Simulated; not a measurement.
YBrO: course of a relaxation

Method: DFT PBE, scalar-relativistic, plane waves, PAW. (420 eV cutoff, 6×6×6 k-mesh, Gaussian smearing of 0.02 eV, no spin polarisation)

What was changed in YOF: F → Br on all its sites, cell and atoms relaxed.

Command:

```bash
dft run input.yaml --threads 1 --pin off --max-ram 2560MiB --backend cpu --events-out ev --progress --plain --runs-dir out
```

Input:

```yaml
crystal:
  lattice:
    - [4.3457562655, 0.0, 0.0]
    - [0.0, 4.3457562655, 0.0]
    - [0.0, 0.0, 6.2651567275]
  atoms:
    - { symbol: "Y", position: [0.5, 0.0, 0.6546166297] }
    - { symbol: "Y", position: [0.0, 0.5, 0.3453833703] }
    - { symbol: O, position: [0.0, 0.0, 0.5] }
    - { symbol: O, position: [0.5, 0.5, 0.5] }
    - { symbol: Br, position: [0.5, 0.5, 0.0] }
    - { symbol: Br, position: [0.0, 0.0, 0.0] }
basis:
  ecutwfc: 420
kpoints:
  mp_grid: { grid: [6, 6, 6] }
hamiltonian:
  xc: pbe
scf:
  occupations: { method: gaussian, width: 0.02 }
output:
  forces: true
  stress: true
  eigenvalues: true
relax:
  adjacent_minimum: "off"
  f_tol: 0.01
  max_steps: 60
  cell: { stress_tol: 0.1 }
```

F is the free energy. Steps run on the plane waves of an earlier cell, but the last one, and at times one on the way, on a freshly chosen basis, so a repeated geometry can differ a little in energy.

Steps:

```csv
step,F − F(1) (eV),largest force component (eV/Å),V (Å³/atom),P (GPa)
1,0.0000,0.028,19.720,-0.06
2,0.0000,0.055,19.690,0.07
3,-0.0002,0.001,19.707,0.00
4,-0.0001,0.001,19.707,0.00
```

Relaxed structure:

```cif
data_structure
_symmetry_space_group_name_H-M 'P 1'
_symmetry_Int_Tables_number 1
_cell_length_a 4.3432
_cell_length_b 4.3432
_cell_length_c 6.2685
_cell_angle_alpha 90.000
_cell_angle_beta 90.000
_cell_angle_gamma 90.000
_cell_volume 118.24
loop_
_atom_site_label
_atom_site_type_symbol
_atom_site_fract_x
_atom_site_fract_y
_atom_site_fract_z
_atom_site_occupancy
Y1 Y 0.50000 0.00000 0.65501 1
Y2 Y 0.00000 0.50000 0.34499 1
O1 O 0.00000 0.00000 0.50000 1
O2 O 0.50000 0.50000 0.50000 1
Br1 Br 0.50000 0.50000 0.00000 1
Br2 Br 0.00000 0.00000 0.00000 1
```

Symmetry: P4/nmm, No. 129, tetragonal system. The conventional cell has a = 4.343 Å, b = 4.343 Å, c = 6.268 Å, α = 90.00°, β = 90.00°, γ = 90.00°. Around Y (site symmetry 4mm) lie 4 O at 2.38 Å. O (site symmetry -4m2) has 4 Y at 2.38 Å as nearest neighbours. Around Br (site symmetry -4m2) lie 4 Y at 3.06 Å and 4 Br at 3.07 Å and 2 O at 3.13 Å.

The run converged. Time: 21 s on 1 thread of Intel(R) Xeon(R) 6975P-C (Granite Rapids) (shared host), peak memory 0.5 GiB.